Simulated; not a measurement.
# NbRh: under pressure

The task here is to estimate one member of a computed series from the others.

Computed with an electronic-structure code (DFT PBEsol, scalar-relativistic, plane waves, PAW, unless a step's input says otherwise).

1 further run of the same task is left out (set aside as unsound or not needed).

## The starting structure

Symmetry: P4/mmm, No. 123, tetragonal system. Conventional cell: a = 2.827 Å, b = 2.827 Å, c = 3.834 Å, α = 90.00°, β = 90.00°, γ = 90.00°. Around Nb (site symmetry 4/mmm) lie 8 Rh at 2.77 Å and 4 Nb at 2.83 Å. Rh (site symmetry 4/mmm) has 8 Nb at 2.77 Å and 4 Rh at 2.83 Å as nearest neighbours.

Coordinates:

```cif
data_structure
_symmetry_space_group_name_H-M 'P4/mmm'
_symmetry_Int_Tables_number 123
_cell_length_a 2.8274
_cell_length_b 2.8274
_cell_length_c 3.8341
_cell_angle_alpha 90.000
_cell_angle_beta 90.000
_cell_angle_gamma 90.000
_cell_volume 30.65
loop_
_atom_site_label
_atom_site_type_symbol
_atom_site_symmetry_multiplicity
_atom_site_Wyckoff_symbol
_atom_site_fract_x
_atom_site_fract_y
_atom_site_fract_z
_atom_site_occupancy
Nb1 Nb 1 a 0.00000 0.00000 0.00000 1
Rh1 Rh 1 d 0.50000 0.50000 0.50000 1
```

This cell was relaxed beforehand with the same method: volume 15.33 Å³/atom, gap on the mesh none (metal).

Set-up of the first run:

File input.yaml:

```yaml
crystal:
  lattice:
    - [2.8366265803, 0.0, 0.0]
    - [0.0, 2.8366265803, 0.0]
    - [0.0, 0.0, 3.8466012806]
  atoms:
    - { symbol: Nb, position: [0.0, 0.0, 0.0] }
    - { symbol: Rh, position: [0.5, 0.5, 0.5] }
basis:
  ecutwfc: 420
kpoints:
  mp_grid: { grid: [14, 14, 12] }
hamiltonian:
  xc: pbesol
scf:
  occupations: { method: gaussian, width: 0.1 }
output:
  forces: true
  stress: true
  eigenvalues: true
relax:
  adjacent_minimum: "off"
  f_tol: 0.008
  max_steps: 50
  cell: { stress_tol: 0.08, p_target: -1.0 }
```

Among the steps run: Target pressure -1 GPa; Target pressure 1 GPa; Target pressure 4 GPa; Target pressure 12 GPa; Relaxing at 25 GPa; Relaxing at 50 GPa; 90 GPa.

One of the session's tables, all rows but one given; the rest of the session is left out.

Lengths are those of the vectors of the cell that was run:

```
P (GPa)  V (Å³/atom)  a (Å)  b (Å)  c (Å)  ΔH (eV/atom)
     -1        15.39  2.832  2.832  3.838        -0.096
      0        15.33  2.827  2.827  3.834         0.000
      1        15.26  2.823  2.823  3.830         0.095
      4        15.08  2.811  2.811  3.818         0.379
     12        14.65  2.781  2.781  3.788         1.121
     25        14.07  2.740  2.740  3.747         2.285
     50            ?      ?      ?      ?             ?
     90        12.20  2.599  2.599  3.612         7.570
```

Q: Estimate the row for P (GPa) = 50 from the others.

Worked estimate for «V (Å³/atom)». A straight line through the neighbours (25, 14.07) and (90, 12.20) gives 14.07 + (12.20 − 14.07) × (50 − 25) / (90 − 25) = 13.35; a parabola fitted to 3 rows on both sides gives 13.15.

The run gave: V (Å³/atom): 13.19; a (Å): 2.676; b (Å): 2.676; c (Å): 3.684; ΔH (eV/atom): 4.408. In «V (Å³/atom)» the line misses by +0.16 and the parabola by -0.04.

ΔH is E + PV over the energy at zero pressure; a, b and c are the vectors of the computed cell. 

Timing: 8 timed runs behind this (inputs of 2 atoms) needed 30 to 46 s of wall time each (median 36 s), on one thread of Arm Neoverse V1 (where recorded). Of these: PBEsol cell relaxation, 46 s. Launch command of the longest: `dft run input.yaml --threads 1 --pin off --max-ram 3072MiB --backend cpu --events-out ev --progress --plain --runs-dir out`. Some hosts were shared, and the program was a development build.
